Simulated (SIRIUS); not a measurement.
Set up this calculation in SIRIUS 7.10.0, as the native input.

```
Task                : single point
Functional          : PBE
Potentials or basis : PseudoDojo 0.4.1 PBE standard (scalar relativistic)
Cutoff              : 1152 eV
Density cutoff      : 4606 eV
k mesh              : 9 × 9 × 8
Occupations         : fermi-dirac, width 0.05 eV
Spin                : no spin polarisation
Libxc names         : ["XC_GGA_X_PBE", "XC_GGA_C_PBE"]
Energy tol          : 1e-08 Ha
Density tol         : 1e-06
Mixer               : anderson
Mixing beta         : 0.7
Max scf             : 100
```

NbRu:

```
Ru Nb
1.0
     3.00000    0.00000    0.00000
     0.00000    3.00000    0.00000
     0.00000    0.00000    3.38000
Ru Nb
1 1
Direct
  0.50000 0.50000 0.50000
  0.00000 0.00000 0.00000
```

These files were run (other wordings do the same):

sirius.json

```json
{
  "control": {
    "processing_unit": "cpu",
    "verbosity": 2,
    "num_bands_to_print": 23,
    "print_forces": true,
    "print_stress": true
  },
  "parameters": {
    "electronic_structure_method": "pseudopotential",
    "xc_functionals": ["XC_GGA_X_PBE", "XC_GGA_C_PBE"],
    "gk_cutoff": 9.2,
    "pw_cutoff": 18.4,
    "ngridk": [9, 9, 8],
    "shiftk": [0, 0, 0],
    "smearing": "fermi_dirac",
    "smearing_width": 0.0018374661,
    "num_bands": 23,
    "num_mag_dims": 0,
    "num_dft_iter": 100,
    "energy_tol": 1e-08,
    "density_tol": 1e-06
  },
  "iterative_solver": {
    "type": "davidson",
    "min_tolerance": 1e-10
  },
  "mixer": {
    "type": "anderson",
    "beta": 0.7,
    "max_history": 8
  },
  "settings": {
    "tol_ne": 1e-10
  },
  "unit_cell": {
    "lattice_vectors": [
      [5.669178373877, 0.0, 0.0],
      [0.0, 5.669178373877, 0.0],
      [0.0, 0.0, 6.387274301235]
    ],
    "atom_coordinate_units": "lattice",
    "atom_types": ["Ru", "Nb"],
    "atom_files": {
      "Nb": "Nb.json",
      "Ru": "Ru.json"
    },
    "atoms": {
      "Ru": [
        [0.5, 0.5, 0.5]
      ],
      "Nb": [
        [0.0, 0.0, 0.0]
      ]
    }
  }
}
```

Potentials or basis: PseudoDojo 0.4.1 PBE standard (scalar relativistic).

The run is started by

```console
$ upf_to_json Nb.upf
$ upf_to_json Ru.upf
$ OMP_NUM_THREADS=1 sirius.scf --input=sirius.json --output=out.json --task=0
```

It gave:

```
Pressure               : 13.4 GPa
Band gap on the k mesh : none (metal or under the smearing width)
```

It took 97 s on 1 thread of Arm Neoverse V2, with other jobs on the host, peak memory 0.51 GiB.
